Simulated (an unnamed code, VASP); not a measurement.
# V4GaSe8 in two plane-wave programs, part 2 of 2

Wanted: the spread between two codes on one cell, functional and k mesh. The cell is taken from a series of runs on this material, whose earlier steps may have relaxed, scaled, displaced or heated it; both programs get it as it stands.

VASP 6.6.1 and the unnamed code.

So far: The starting structure; the unnamed code: relaxation of cell and atoms, r2SCAN with D4.

### Step 3. VASP: relaxation of cell and atoms, r2SCAN with D4

Level of this step: r2SCAN with D4, spin-polarised from a ferromagnetic start; plane waves and PAW (V_sv, Ga_d, Se) (VASP).

The same cell, functional, mesh and smearing now go to VASP, with its own data sets.

Lines of VASP's logs that name or quote its potential files are left out.

INCAR reads:

```
SYSTEM = V4GaSe8
PREC = Accurate
ENCUT = 550
EDIFF = 1E-07
NELM = 200
ISMEAR = -1
SIGMA = 0.05
LREAL = .FALSE.
ALGO = Normal
METAGGA = R2SCAN
IVDW = 13
VDW_S6 = 1
VDW_S8 = 0.6018749
VDW_A1 = 0.51559235
VDW_A2 = 5.77342911
LASPH = .TRUE.
NBANDS = 79
ISPIN = 2
MAGMOM = 1.28 1.28 1.28 1.28 0 -0.12 -0.12 -0.12 -0.12 -0.06 -0.06 -0.06 -0.06
LMAXMIX = 4
LORBIT = 11
LWAVE = .FALSE.
LCHARG = .FALSE.
ISIF = 3
IBRION = 2
NSW = 80
EDIFFG = -0.005
GGA_COMPAT = .FALSE.
NELMIN = 4
LMIXTAU = .TRUE.
KPAR = 4
```

POSCAR reads:

```
V4GaSe8
1.0
    0.0000000000      5.0675000000      5.0675000000
    5.0675000000      0.0000000000      5.0675000000
    5.0675000000      5.0675000000      0.0000000000
V Ga Se
4 1 8
Direct
    0.6034000000      0.6034000000      0.6034000000
    0.1898000000      0.6034000000      0.6034000000
    0.6034000000      0.6034000000      0.1898000000
    0.6034000000      0.1898000000      0.6034000000
    0.0000000000      0.0000000000      0.0000000000
    0.3678000000      0.3678000000      0.3678000000
    0.8966000000      0.3678000000      0.3678000000
    0.3678000000      0.3678000000      0.8966000000
    0.3678000000      0.8966000000      0.3678000000
    0.8637000000      0.8637000000      0.8637000000
    0.4089000000      0.8637000000      0.8637000000
    0.8637000000      0.8637000000      0.4089000000
    0.8637000000      0.4089000000      0.8637000000
```

KPOINTS reads:

```
Automatic mesh
0
Gamma
5 5 5
0 0 0
```

Potentials, in the order of the species: V_sv, Ga_d and Se (PBE family, release 64).

Command:

```
mpirun -np 4 vasp_std
```

Numbers of over 12 decimals in the logs are rounded to 6 here.

What it wrote:

```text
[banner, memory and clock lines left out]
running    4 mpi-ranks, on    1 nodes
 distrk:  each k-point on    1 cores,    4 groups
 distr:  one band on    1 cores,    1 groups

 POSCAR found type information on POSCAR V GaSe
 POSCAR found :  3 types and      13 ions
|                                                                             |
|               ----> ADVICE to this user running VASP <----                  |
|                                                                             |
|     You enforced a specific xc type in the INCAR file but a different       |
|     [... a line on the potential file left out ...]
|     I HOPE YOU KNOW WHAT YOU ARE DOING!                                     |
|                                                                             |

 LDA part: xc-table for (None), standard interpolation
 POSCAR, INCAR and KPOINTS ok, starting setup
 FFT: planning ... GRIDC
 FFT: planning ... GRID_SOFT
 FFT: planning ... GRID
 WAVECAR not read
 entering main loop
       N       E                     dE             d eps       ncg     rms          rms(c)
DAV:   1     0.137137237383E+04    0.13714E+04   -0.58591E+04  3730   0.164E+03
DAV:   2    -0.233412465584E+02   -0.13947E+04   -0.13176E+04  3303   0.527E+02
DAV:   3    -0.212931095830E+03   -0.18959E+03   -0.17710E+03  3859   0.165E+02
DAV:   4    -0.225085569078E+03   -0.12154E+02   -0.12017E+02  3896   0.416E+01
DAV:   5    -0.225338142017E+03   -0.25257E+00   -0.25165E+00  3824   0.655E+00    0.422E+01
DAV:   6    -0.210716280047E+03    0.14622E+02   -0.90720E+01  3552   0.605E+01    0.326E+01
DAV:   7    -0.198072093710E+03    0.12644E+02   -0.51425E+01  3691   0.465E+01    0.139E+01
DAV:   8    -0.193264122821E+03    0.48080E+01   -0.10286E+01  3562   0.115E+01    0.645E+00
DAV:   9    -0.194219779898E+03   -0.95566E+00   -0.22081E+00  3508   0.599E+00    0.298E+00
DAV:  10    -0.194270696265E+03   -0.50916E-01   -0.52466E-01  3568   0.288E+00    0.142E+00
DAV:  11    -0.194337204007E+03   -0.66508E-01   -0.12938E-01  3498   0.160E+00    0.918E-01
DAV:  12    -0.194335190990E+03    0.20130E-02   -0.14892E-02  3785   0.630E-01    0.425E-01
DAV:  13    -0.194334082826E+03    0.11082E-02   -0.14961E-02  3477   0.440E-01    0.168E-01
DAV:  14    -0.194337246427E+03   -0.31636E-02   -0.26891E-03  3455   0.235E-01    0.122E-01
DAV:  15    -0.194337422146E+03   -0.17572E-03   -0.27318E-04  3656   0.736E-02    0.970E-02
DAV:  16    -0.194337326760E+03    0.95385E-04   -0.25312E-04  3514   0.952E-02    0.273E-02
DAV:  17    -0.194337324799E+03    0.19618E-05   -0.18792E-04  3431   0.563E-02    0.163E-02
DAV:  18    -0.194337359320E+03   -0.34521E-04   -0.23381E-05  3427   0.248E-02    0.817E-03
DAV:  19    -0.194337366115E+03   -0.67957E-05   -0.96034E-06  3498   0.141E-02    0.433E-03
DAV:  20    -0.194337367208E+03   -0.10928E-05   -0.11838E-06  3530   0.552E-03    0.214E-03
DAV:  21    -0.194337367189E+03    0.19163E-07   -0.79488E-08  2081   0.144E-03
   1 F= -.19612381E+03 E0= -.19612067E+03  d E =-.196124E+03  mag=     5.0056
[...]
2 F= -.19613233E+03 E0= -.19612743E+03  d E =-.851337E-02  mag=     5.0175
[...]
3 F= -.19613290E+03 E0= -.19612705E+03  d E =-.908580E-02  mag=     5.0260
[...]
4 F= -.19613474E+03 E0= -.19612739E+03  d E =-.183779E-02  mag=     5.0329
[...]
5 F= -.19613531E+03 E0= -.19612849E+03  d E =-.240717E-02  mag=     5.0304
[...]
6 F= -.19613565E+03 E0= -.19612844E+03  d E =-.338209E-03  mag=     5.0341
 trial-energy change:   -0.000338  1 .order   -0.000332   -0.000511   -0.000154
 step:   1.3783(harm=  1.4308)  dis= 0.00159  next Energy=  -196.135675 (dE=-0.368E-03)
 bond charge predicted
       N       E                     dE             d eps       ncg     rms          rms(c)
DAV:   1    -0.194361138892E+03   -0.66393E-03   -0.60129E-03  3482   0.520E-01    0.115E-01
DAV:   2    -0.194361134505E+03    0.43869E-05   -0.10113E-03  3412   0.225E-01    0.936E-02
DAV:   3    -0.194361044833E+03    0.89672E-04   -0.18904E-04  3438   0.107E-01    0.224E-02
DAV:   4    -0.194361038409E+03    0.64243E-05   -0.53345E-05  3640   0.309E-02    0.983E-03
DAV:   5    -0.194361040961E+03   -0.25519E-05   -0.44295E-06  3697   0.112E-02    0.661E-03
DAV:   6    -0.194361036701E+03    0.42598E-05   -0.72122E-07  3633   0.455E-03    0.313E-03
DAV:   7    -0.194361037178E+03   -0.47718E-06   -0.10037E-07  1960   0.198E-03    0.110E-03
DAV:   8    -0.194361037063E+03    0.11579E-06   -0.43374E-08  1902   0.127E-03    0.609E-04
DAV:   9    -0.194361037023E+03    0.39514E-07   -0.72015E-09  1776   0.543E-04
   7 F= -.19613568E+03 E0= -.19612831E+03  d E =-.368824E-03  mag=     5.0356
 curvature:  -0.81 expect dE=-0.126E-05 dE for cont linesearch -0.558E-06
 trial: gam=-0.03975 g(F)=  0.491E-06 g(S)=  0.106E-05 ort = 0.201E-04 (trialstep = 0.108E+01)
 search vector abs. value=  0.880E-06
 reached required accuracy - stopping structural energy minimisation
```

Hardware: 4 MPI ranks of Intel Xeon Platinum 8559C (Emerald Rapids), shared host.

From OUTCAR (step 3):

```text
ion  position               nearest neighbor table
   1  0.603  0.603  0.603-   7 2.42   8 2.42   9 2.42  11 2.68  13 2.68  12 2.68
   2  0.190  0.603  0.603-   6 2.42   8 2.42   9 2.42  12 2.68  13 2.68  10 2.68
   3  0.603  0.603  0.190-   6 2.42   7 2.42   9 2.42  11 2.68  13 2.68  10 2.68
   4  0.603  0.190  0.603-   6 2.42   7 2.42   8 2.42  11 2.68  12 2.68  10 2.68
   5  0.000  0.000  0.000-  10 2.39  11 2.39  12 2.39  13 2.39
   6  0.368  0.368  0.368-   2 2.42   3 2.42   4 2.42
   7  0.897  0.368  0.368-   1 2.42   3 2.42   4 2.42
   8  0.368  0.368  0.897-   1 2.42   2 2.42   4 2.42
   9  0.368  0.897  0.368-   1 2.42   2 2.42   3 2.42
  10  0.864  0.864  0.864-   5 2.39   3 2.68   4 2.68   2 2.68
  11  0.409  0.864  0.864-   5 2.39   4 2.68   3 2.68   1 2.68
  12  0.864  0.864  0.409-   5 2.39   4 2.68   2 2.68   1 2.68
  13  0.864  0.409  0.864-   5 2.39   3 2.68   2 2.68   1 2.68

  LATTYP: Found a face centered cubic cell.
 ALAT       =    10.1350000000

 Subroutine GETGRP returns: Found 24 space group operations
 (whereof 24 operations were pure point group operations)

The static configuration has the point symmetry T_d .

 Found     10 irreducible k-points:

   k-points           NKPTS =     10   k-points in BZ     NKDIM =     10   number of bands    NBANDS=     79

   dimension x,y,z NGX =    56 NGY =   56 NGZ =   56
   dimension x,y,z NGXF=   112 NGYF=  112 NGZF=  112

   ENCUT  =  550.0 eV  40.42 Ry    6.36 a.u.  13.70 13.70 13.70*2*pi/ulx,y,z

   NELECT =     113.0000    total number of electrons

 k-points in reciprocal lattice and weights: Automatic mesh
   0.00000000  0.00000000  0.00000000       0.008
   0.20000000  0.00000000  0.00000000       0.064
   0.40000000  0.00000000  0.00000000       0.064
   0.20000000  0.20000000  0.00000000       0.048
   0.40000000  0.20000000  0.00000000       0.192
  -0.40000000  0.20000000  0.00000000       0.192
  -0.20000000  0.20000000  0.00000000       0.096
   0.40000000  0.40000000  0.00000000       0.048
  -0.40000000  0.40000000  0.00000000       0.096
  -0.40000000  0.40000000  0.20000000       0.192

 average (electrostatic) potential at core
       1 -80.4075       2 -80.4075       3 -80.4075       4 -80.4075       5 -70.1701
       6 -57.4159       7 -57.4159       8 -57.4159       9 -57.4159      10 -57.3960
      11 -57.3960      12 -57.3960      13 -57.3960

 E-fermi :   5.5398

 spin component 1
 k-point     1 :       0.0000    0.0000    0.0000
  band No.  band energies     occupation
    ...
     55       4.3472      1.00000
     56       4.3472      1.00000
     57       4.5001      1.00000
     58       4.5001      1.00000
     59       4.5001      1.00000
     60       5.8153      0.00403
     61       5.8153      0.00403
     62       5.8153      0.00403
     63       6.3334      0.00000
     64       6.3334      0.00000
    ...

 k-point     2 :       0.2000    0.0000    0.0000
  band No.  band energies     occupation
    ...
     55       4.2203      1.00000
     56       4.2203      1.00000
     57       4.5540      1.00000
     58       4.5540      1.00000
     59       4.6006      1.00000
     60       5.7748      0.00901
     61       5.7748      0.00901
     62       5.8496      0.00203
     63       6.0212      0.00007
     64       6.4233      0.00000
    ...

 k-point     3 :       0.4000    0.0000    0.0000
  band No.  band energies     occupation
    ...
     55       4.1230      1.00000
     56       4.1230      1.00000
     57       4.5389      1.00000
     58       4.5389      1.00000
     59       4.5977      1.00000
     60       5.7813      0.00792
     61       5.7813      0.00792
     62       5.9023      0.00071
     63       5.9231      0.00047
     64       6.4852      0.00000
    ...

 k-point     4 :       0.2000    0.2000    0.0000
  band No.  band energies     occupation
    ...
     55       4.0165      1.00000
     56       4.0413      1.00000
     57       4.4436      1.00000
     58       4.6371      1.00000
     59       4.6371      1.00000
     60       5.7872      0.00705
     61       5.7872      0.00705
     62       5.8199      0.00368
     63       6.0375      0.00005
     64       6.4475      0.00000
    ...

 k-point     5 :       0.4000    0.2000    0.0000
  band No.  band energies     occupation
    ...
     55       4.0908      1.00000
     56       4.1104      1.00000
     57       4.4413      1.00000
     58       4.6260      1.00000
     59       4.6388      1.00000
     60       5.7770      0.00862
     61       5.7853      0.00731
     62       5.8801      0.00111
     63       5.9749      0.00017
     64       6.4277      0.00000
    ...

 k-point     6 :      -0.4000    0.2000    0.0000
  band No.  band energies     occupation
    ...
     55       4.1144      1.00000
     56       4.1297      1.00000
     57       4.4605      1.00000
     58       4.5518      1.00000
     59       4.6448      1.00000
     60       5.7686      0.01019
     61       5.7784      0.00838
     62       5.9179      0.00052
     63       6.0109      0.00008
     64       6.4325      0.00000
    ...

  DFT-D4 for vdW energy calculation

  Edisp (eV):   -1.77464

  Total       0.00976     0.00976     0.00976     0.00000     0.00000    -0.00000
  in kB       0.05962     0.05962     0.05962     0.00000     0.00000    -0.00000
  external pressure =        0.06 kB  Pullay stress =        0.00 kB

  energy-cutoff  :      550.00
  volume of cell :      262.16
      direct lattice vectors                 reciprocal lattice vectors
     0.000000000  5.079792168  5.079792168    -0.098429224  0.098429224  0.098429224
     5.079792168 -0.000000000  5.079792168     0.098429224 -0.098429224  0.098429224
     5.079792168  5.079792168  0.000000000     0.098429224  0.098429224 -0.098429224

 POSITION                                       TOTAL-FORCE (eV/Angst)
 -----------------------------------------------------------------------------------
      6.13934      6.13934      6.13934         0.000559      0.000559      0.000559
      6.13934      4.02025      4.02025         0.000559     -0.000559     -0.000559
      4.02025      4.02025      6.13934        -0.000559     -0.000559      0.000559
      4.02025      6.13934      4.02025        -0.000559      0.000559     -0.000559
      0.00000      0.00000      0.00000        -0.000000     -0.000000      0.000000
      3.74609      3.74609      3.74609        -0.000072     -0.000072     -0.000072
      3.74609      6.41349      6.41349        -0.000072      0.000072      0.000072
      6.41349      6.41349      3.74609         0.000072      0.000072     -0.000072
      6.41349      3.74609      6.41349         0.000072     -0.000072      0.000072
      8.77199      8.77199      8.77199         0.000728      0.000728      0.000728
      8.77199      6.46739      6.46739         0.000728     -0.000728     -0.000728
      6.46739      6.46739      8.77199        -0.000728     -0.000728      0.000728
      6.46739      8.77199      6.46739        -0.000728      0.000728     -0.000728
 -----------------------------------------------------------------------------------
    total drift:                                0.000002      0.000002      0.000002

  FREE ENERGIE OF THE ION-ELECTRON SYSTEM (eV)
  ---------------------------------------------------
  free  energy   TOTEN  =      -196.1356758941 eV

  energy  without entropy=     -196.1209537090  energy(sigma->0) =     -196.12831480

 reached required accuracy - stopping structural energy minimisation

 total charge
# of ion       s       p       d       tot
------------------------------------------
    1        2.222   6.195   2.999  11.417
    2        2.222   6.195   2.999  11.417
    3        2.222   6.195   2.999  11.417
    4        2.222   6.195   2.999  11.417
    5        0.840   0.759  10.029  11.628
    6        1.475   2.419   0.054   3.948
    7        1.475   2.419   0.054   3.948
    8        1.475   2.419   0.054   3.948
    9        1.475   2.419   0.054   3.948
   10        1.449   2.441   0.037   3.927
   11        1.449   2.441   0.037   3.927
   12        1.449   2.441   0.037   3.927
   13        1.449   2.441   0.037   3.927
--------------------------------------------------
tot         21.425  44.979  22.393  88.797

 magnetization (x)
# of ion       s       p       d       tot
------------------------------------------
    1        0.020   0.015   1.366   1.401
    2        0.020   0.015   1.366   1.401
    3        0.020   0.015   1.366   1.401
    4        0.020   0.015   1.366   1.401
    5       -0.002   0.009  -0.003   0.004
    6       -0.003  -0.150   0.011  -0.142
    7       -0.003  -0.150   0.011  -0.142
    8       -0.003  -0.150   0.011  -0.142
    9       -0.003  -0.150   0.011  -0.142
   10       -0.004  -0.075   0.004  -0.075
   11       -0.004  -0.075   0.004  -0.075
   12       -0.004  -0.075   0.004  -0.075
   13       -0.004  -0.075   0.004  -0.075
--------------------------------------------------
tot          0.047  -0.828   5.520   4.739

[... 6 further parts left out ...]
```

### Step 4. Comparison

Known differences besides the potentials themselves: VASP starts from the moments at which the unnamed code ended; VASP keeps PBE cores, the unnamed code makes them for the functional; the data sets hold 193 valence electrons in the unnamed code (on its PAW soft_1 files) and 113 in VASP; the cutoff is 500 eV in the unnamed code and 550 eV in VASP; the unnamed code adds a Pulay correction to the stress that steers its cell, VASP none; site moments are counted in spheres of each program's own size. Total energies have different zeros and are not compared.

Compared:

```tsv
quantity	unnamed code	VASP	difference
volume (Å³)	261.96	262.16	-0.08 %
edge a after relaxation, in the typed setting (Å)	7.182	7.184	-0.03 %
total moment (μB)	5.03	5.04	0.00
moment on V1 (μB)	1.28	1.40	-0.12
moment on V2 (μB)	1.28	1.40	-0.12
moment on V3 (μB)	1.28	1.40	-0.12
moment on V4 (μB)	1.28	1.40	-0.12
moment on Se6 (μB)	-0.12	-0.14	+0.02
moment on Se7 (μB)	-0.12	-0.14	+0.02
moment on Se8 (μB)	-0.12	-0.14	+0.02
moment on Se9 (μB)	-0.12	-0.14	+0.02
```

### Step 5. Summary of results

```yaml
difference_in_volume_relaxation_of_cell_and_atoms_r2scan_with_d4: -0.075 %
```

In words: The difference in volume is -0.075 % (relaxation of cell and atoms, r2SCAN with D4), within the 1.2 % picked in this series as the mark of a large difference, as far as the stopping tolerances let one tell. The data sets hold unlike numbers of valence electrons (193 in the unnamed code and 113 in VASP), so part of the differences may come from the potentials. How closely two codes agree says nothing of how well the functional describes the real material.

[Lines on the potential files, build, host, timing and source positions are cut from VASP's logs without a mark.]

[Logs are printed without paths, hosts, clocks, repeated set-up lines and the standing remarks that a program may print on its own settings, such as how far it seeks lower states.]

[Hosts, paths, dates, database ids (printed as entryN), source tags and the programs' standing remarks are cut or masked in the printed files.]

[VASP runs that did not converge can be left out without a line of their own.]
